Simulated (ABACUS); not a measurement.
A run of ABACUS 3.10.1 is set up as follows.

File INPUT:

```
INPUT_PARAMETERS
suffix              CoBiO3
calculation         scf
basis_type          pw
pseudo_dir          ./
symmetry            1
dft_functional      pbe
ecutwfc             97
pseudo_rcut         10
nspin               2
nbands              31
ks_solver           dav
smearing_method     fd
smearing_sigma      0.00367493
scf_thr             1e-08
scf_nmax            100
mixing_type         broyden
mixing_beta         0.4
cal_force           1
cal_stress          1
kpar                4
```

File STRU:

```
ATOMIC_SPECIES
Bi 208.9804 Bi.upf
Co 58.9332 Co.upf
O 15.9990 O.upf

LATTICE_CONSTANT
1.8897261246

LATTICE_VECTORS
3.7244439550 0.0000000000 0.0000000000
0.0000000000 3.7244439550 0.0000000000
0.0000000000 0.0000000000 4.0208322700

ATOMIC_POSITIONS
Direct

Bi
0.0
1
-0.0009550000 -0.0042150000 0.0435430000 1 1 1 mag 0

Co
0.0
1
0.5031510000 0.5018620000 0.6299680000 1 1 1 mag 2

O
0.0
3
0.0012370000 0.4991380000 0.6959520000 1 1 1 mag 0
0.4967200000 0.4999950000 0.1675200000 1 1 1 mag 0
0.4904720000 0.0028190000 0.6977400000 1 1 1 mag 0
```

File KPT:

```
K_POINTS
0
Gamma
7 7 7 0 0 0
```

Potentials or basis: PseudoDojo NC SR 0.4.1 PBE standard, plane waves.

The run is started by

```bash
$ OMP_NUM_THREADS=1 mpirun -np 4 abacus > log
```

Estimate the net moment.

0.81 μB per cell.

What does it give for the band gap on the k mesh?

None (metal or under the smearing width).

Predict the pressure.

9.1 GPa.

Estimate the absolute moment.

0.87 μB per cell.

Forces on the atoms (eV/Å):
```
Bi   0.030  0.069  0.820
Co  -0.251 -0.048 -0.453
O   -0.022  0.037 -0.042
O   -0.011  0.050 -0.193
O    0.255 -0.109 -0.131
```

Caveat: spin-orbit coupling is left out, which moves the levels of the heavy elements; a cell with one magnetic atom can't hold antiferromagnetic order, which such compounds often take; semilocal functionals often make such compounds metallic where correlation or magnetic order opens a gap, which also shifts bond lengths.

Cost: the PBE single point behind this (5 atoms in its input) took 9.7 min (wall time) on 4 MPI ranks of Intel Xeon Platinum 8259CL (Skylake/Cascade Lake). The host was shared with other jobs, which can slow a run.
